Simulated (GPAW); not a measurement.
Runs of GPAW 26.7.0 on TiSe2. The structure is trigonal, space group P-3m1 (No. 164). Conventional cell: a = 3.536 Å, b = 3.536 Å, c = 6.004 Å, α = 90.00°, β = 90.00°, γ = 120.00°. Around Se (site symmetry 3m) lie 3 Ti at 2.55 Å. Around Ti (site symmetry -3m) lie 6 Se at 2.55 Å. 

| task | level | potentials or basis | spin | cell | band path | band points | spin axis theta (degrees) | spin axis phi (degrees) | soc after scf | gap on the mesh (eV) | pressure (GPa) | relaxed volume (Å³/atom) | largest force (eV/Å) |
| --- | --- | --- | --- | --- | --- | --- | --- | --- | --- | --- | --- | --- | --- |
| band structure | BP86 | PAW data sets generated in the run's folder for this functional, pw | SOC, no magnetisation | as given | GMKGALHA,LM,KH | 60 | 0 | 0 | second variation | - | 1.9 | - | (a) |
| band structure | SOGGA | PAW data sets generated in the run's folder for this functional, pw | SOC, no magnetisation | as given | GMKGALHA,LM,KH | 60 | 0 | 0 | second variation | - | -2.5 | - | 0.05 |
| relaxation of cell and atoms | PBEsol | PAW data sets generated in the run's folder for this functional, pw | off | relaxed | - | - | - | - | - | none | -0.1 | 20.64 | 0.01 |
| relaxation of cell and atoms | mBEEF | GPAW PAW data sets (gpaw-data 1.2.1), pw | off | relaxed | - | - | - | - | - | none | -0.1 | (b) | 0.04 |
| relaxation of cell and atoms | BP86 | PAW data sets generated in the run's folder for this functional, pw | off | relaxed | - | - | - | - | - | none | 0.0 | 23.74 | - |

Alike in all rows: k mesh 6 × 6 × 3; cutoff (eV) 600; smearing fermi-dirac 0.05 eV.

Estimate the missing entries.

(a) 0.11; (b) 24.64.

Caveats: the real-space grid changes only in steps as the cell moves (some runs); spin-orbit coupling was added after a scalar SCF, so levels and gaps hold it while energy, forces, pressure and moments don't (some runs); this program's spin-orbit splittings come out too wide for heavy elements (some runs); this functional lacks dispersion, which binds the layers, so the pressure and a relaxed spacing across them are unreliable (some runs); the PAW data sets were made with another functional, which shifts forces and pressure a little (some runs); the volume moved by +14 % from the deposited cell, more than functionals usually miss (some runs).

A k mesh can miss the band edges, and rows without SOC leave out spin-orbit coupling on Se.

A gap of «none» marks a metal or a gap under the smearing width.

Runs at the PBE level aren't shown here.

Wall time of the runs with 3 atoms in the input: SOGGA band structure, 52 s; BP86 band structure, 55 s; PBEsol cell relaxation, 2.8 min; BP86 cell relaxation, 4.8 min; mBEEF cell relaxation, 19 min. They ran on one thread of Arm Neoverse V1. Each time covers all that its run computed. The hosts were shared with other jobs, which can slow a run.
